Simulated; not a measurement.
Input, command and steps of a relaxation.

```yaml
crystal:
  lattice:
    - [2.512075, -1.533597, 0.0]
    - [2.512075, 1.533597, 0.0]
    - [-1.552908, 0.0, 4.803229]
  atoms:
    - { symbol: V, position: [0.0, 0.0, 0.0], spin: 0.91 }
    - { symbol: O, position: [0.738329, 0.738329, 0.20108] }
    - { symbol: O, position: [0.261671, 0.261671, 0.79892] }
basis:
  ecutwfc: 420
kpoints:
  mp_grid: { grid: [10, 10, 6] }
hamiltonian:
  xc: pbe
  dispersion: d3bj
  hubbard: { sites: [{ species: V, l: d, u_eff: 3.25 }] }
scf:
  occupations: { method: gaussian, width: 0.02 }
output:
  forces: true
  stress: true
  eigenvalues: true
  populations: true
magnetization:
  spin_polarized: true
relax:
  adjacent_minimum: "off"
  f_tol: 0.01
  max_steps: 40
```

```bash
dft run input.yaml --threads 1 --pin off --max-ram 2560MiB --backend cpu --events-out ev --progress --plain --runs-dir out
```

Theory: DFT PBE+U+D3(BJ), scalar-relativistic, plane waves, PAW.

Of 4 frames 3 are shown, positions in Å and forces in eV/Å; the SCF threshold varies from step to step.

```xyz
3
Lattice="2.5121 -1.5336 0.0000 2.5121 1.5336 0.0000 -1.5529 0.0000 4.8032" Properties=species:S:1:pos:R:3:forces:R:3 pbc="T T T" step=1 free_energy_over_end_meV_per_atom=3.43
V     0.0000    0.0000    0.0000    0.0000    0.0000    0.0000
O     3.3972    0.0000    0.9658    0.0841    0.0000   -0.4363
O     0.0740    0.0000    3.8374   -0.0841    0.0000    0.4363
3
Lattice="2.5121 -1.5336 0.0000 2.5121 1.5336 0.0000 -1.5529 0.0000 4.8032" Properties=species:S:1:pos:R:3:forces:R:3 pbc="T T T" step=2 free_energy_over_end_meV_per_atom=0.21
V     0.0000    0.0000    0.0000    0.0000    0.0000    0.0000
O     3.3965    0.0000    0.9479    0.0292    0.0000   -0.1074
O     0.0747    0.0000    3.8553   -0.0292    0.0000    0.1074
3
Lattice="2.5121 -1.5336 0.0000 2.5121 1.5336 0.0000 -1.5529 0.0000 4.8032" Properties=species:S:1:pos:R:3:forces:R:3 pbc="T T T" step=4 free_energy_over_end_meV_per_atom=0.00
V     0.0000    0.0000    0.0000    0.0000    0.0000    0.0000
O     3.3968    0.0000    0.9423    0.0050    0.0000   -0.0005
O     0.0745    0.0000    3.8610   -0.0050    0.0000    0.0005
```

Time: 82 s on 1 thread of Intel(R) Xeon(R) Platinum 8488C (Sapphire Rapids), with other jobs on the host, peak memory 0.63 GiB.

The state reached may not be the lowest one. The cell holds one magnetic atom, so it can only be ferromagnetic; an antiferromagnetic order may lie lower.